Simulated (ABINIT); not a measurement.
Here is an ABINIT 10.8.3 (patched build) calculation.

The input run.abi:

```
# Pseudopotentials
pp_dirpath "./"
pseudos "Ti.GGA_PBE-JTH.xml, O.GGA_PBE-JTH.xml"

# Structure
acell 3*1.0
rprim
     5.5168664482     0.0000000000     0.0000000000
    -2.7584332241     4.7777464934     0.0000000000
     0.0000000000     0.0000000000     8.9062792254
ntypat 2
znucl 22 8
natom 3
typat 1 1 2
xcart
     0.0619902698     3.1614778544     6.4939689658
     2.7609020219     1.6399375951     2.5267470414
     0.0387394362     0.0538547585     0.0109101921
chkprim 0
chksymtnons 0
tolsym 1.0e-6

# Plane-wave basis
ecut 625.861884 eV
pawecutdg 45.0

# k points
kptopt 1
ngkpt 10 10 6
nshiftk 1
shiftk 0.0 0.0 0.0

# Exchange and correlation
ixc 11

# Bands and occupations
nband 19
occopt 3
tsmear 0.05 eV

# SCF cycle
nstep 100
tolvrs 1.0e-9

# Output
iomode 3
prtwf 0
prteig 0
prtebands 0
enunit 2
prtden 1
prtvha 1
prtvclmb 1
prtpot 1
```

Potentials or basis: JTH PAW PBE v2.0.

Launch:

```console
$ abinit run.abi > log 2>&1
```

Predict the largest force.

1.124 eV/Å.

Predict the band gap on the k mesh.

none (metal or under the smearing width).

Forces in eV/Å, atoms in the order of the input:
```
Ti  -0.079  0.214  0.782
Ti   0.109 -0.004 -1.118
O   -0.030 -0.210  0.336
```

Caveat: semilocal functionals often make such compounds metallic where correlation or magnetic order opens a gap, which also shifts bond lengths.

Time and hardware: the PBE single point behind this (3 atoms in its input) took 4.5 min on one thread of Arm Neoverse V1. The host was shared, so the time is rough.
